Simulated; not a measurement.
Stress against strain in B$_{2}$W

```xyz
3
Lattice="3.0200 0.0000 0.0000 -1.5100 2.6154 0.0000 0.0000 0.0000 3.0500" Properties=species:S:1:pos:R:3 pbc="T T T"
B     0.0000    1.7436    1.5250
B     1.5100    0.8718    1.5250
W     0.0000    0.0000    0.0000
```

Atom numbers follow the list: B1, B2, W3.

The geometry is COD entry 1510851, unchecked; take it as a test cell.

Spin–orbit coupling is left out, though it moves levels of the heavy atoms by tenths of an eV or more.

These are results of DFT, LDA, all-electron LAPW, scalar-relativistic, not measurements.

Numerical set-up: a Γ-centred 14×14×12 k mesh, Fermi–Dirac smearing of 0.05 eV, basis error target 0.5 meV/atom, no spin polarisation.

The strain is applied along the Cartesian axes of the cell as listed (γ is the engineering shear, twice εxy = εyz = εzx). Fractional coordinates are held (clamped ions).

σ is the change of stress from the unstrained cell, whose pressure is 22.1 GPa (positive in compression); in σ tension is positive, so slopes are stress–strain coefficients at that pressure. In a metal the k mesh adds noise.

Only quantities that a quadratic follows smoothly over the whole series are listed; rougher ones are left out.

```csv
γ,σxy (GPa),σyz (GPa)
-0.0200,-4.36,-4.70
0.0000,0.00,0.00
0.0100,1.91,2.07
0.0200,3.66,4.02
```

Question: Fit the series and read off the stiffness at zero strain.

Answer: Least-squares fits y = p0 + p1 x + p2 x² to the rows give σxy (GPa): p1 = 200, p2 = -870; σyz (GPa): p1 = 218, p2 = -830.

Question: One run, at γ = -0.0100, is withheld. Predict its row.

Answer: The fits give -2.09, -2.27; the run gave -2.07, -2.23.

Time and hardware: 5 timed runs behind this (inputs of 3 atoms) took 76 s to 5.2 min of wall time each (median 4 min), on one thread of AMD EPYC 7R43 (Zen 3) or Arm Neoverse V1. Launch command: `dft run input.yaml --threads 1 --pin off --max-ram 4096MiB --backend cpu --events-out ev --progress --plain --runs-dir out`. The hosts were shared, and the program was a development build.
